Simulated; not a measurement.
Theory: DFT PBE, scalar-relativistic, plane waves, PAW, and for the lanthanide a 4f-in-core norm-conserving potential. Cutoff 660 eV, Γ-centred meshes of about 0.25 Å⁻¹ or finer for metals and 0.3 Å⁻¹ for insulators (2π included), Gaussian smearing. No spin polarisation. Cell and atoms relax within the symmetry of the start, first on a coarse mesh.

One candidate of a structure search for NdGa2 was built on the sites of a database cell of HfMo2 (Fd-3m), with a guessed size:

Space group Fd-3m:1 (No. 227). a = 7.980 Å, b = 7.980 Å, c = 7.980 Å, α = 90.00°, β = 90.00°, γ = 90.00°
```csv
atom,site,symmetry,x,y,z
Nd,8b,-43m,0.0000,0.0000,0.5000
Ga,16c,.-3m,0.1250,0.1250,0.1250
```

Question: What does it relax into?

Answer: It goes from Fd-3m at 21.2 Å³/atom to Fd-3m at 21.0 Å³/atom, and is of the cubic Laves (C15) type. Conventional cell: a = 7.961 Å. Around Nd lie 12 Ga at 3.30 Å and 4 Nd at 3.45 Å; Ga has 6 Ga at 2.81 Å and 6 Nd at 3.30 Å.

```
Nd Ga
1.0
     0.00000    3.98026    3.98026
     3.98026    0.00000    3.98026
     3.98026    3.98026    0.00000
Nd Ga
2 4
Direct
  0.00000 0.00000 0.00000
  0.25000 0.25000 0.25000
  0.62500 0.62500 0.62500
  0.12500 0.62500 0.62500
  0.62500 0.62500 0.12500
  0.62500 0.12500 0.62500
```

Question: Compare it with the best structure found for NdGa2 at this level.

Answer: It lies 122 meV/atom above the lowest cell, into which a cell as deposited in COD also relaxes. That cell is of the AlB2 type. Space group P6/mmm (No. 191), hexagonal, a = 4.278 Å, c = 4.274 Å. Around Nd lie 12 Ga at 3.27 Å and 8 Nd at 4.27–4.28 Å; Ga has 3 Ga at 2.47 Å and 6 Nd at 3.27 Å. Counting all near atoms (those within 1.25 times the shortest distance at each site; a plus sign parts nearer from farther groups), the guess's end has Nd 16, Ga 6+6 and the lowest cell has Nd 12, Ga 3. The lowest cell has 22.6 Å³/atom and no gap on its mesh; the guess's end has none either.

The guess's end is held by its symmetry and can be a saddle point. Forms with larger cells weren't tried and may lie lower. Some candidate types were left out of the draw beforehand, so a known form may be missing.

The lanthanide is trivalent by construction, without f bands, f moments or other valences.

Timing: 5 of the runs behind this (PBE cell relaxation; inputs of 3 to 6 atoms) took 21 s to 1.8 min of wall time each (median 87 s), on one thread of Intel Xeon Platinum 8259CL (Skylake/Cascade Lake). Launch command: `dft run input.yaml --threads 1 --pin off --max-ram 2816MiB --backend cpu --events-out ev --progress --plain --runs-dir out`. The hosts were shared, and the program was a development build.
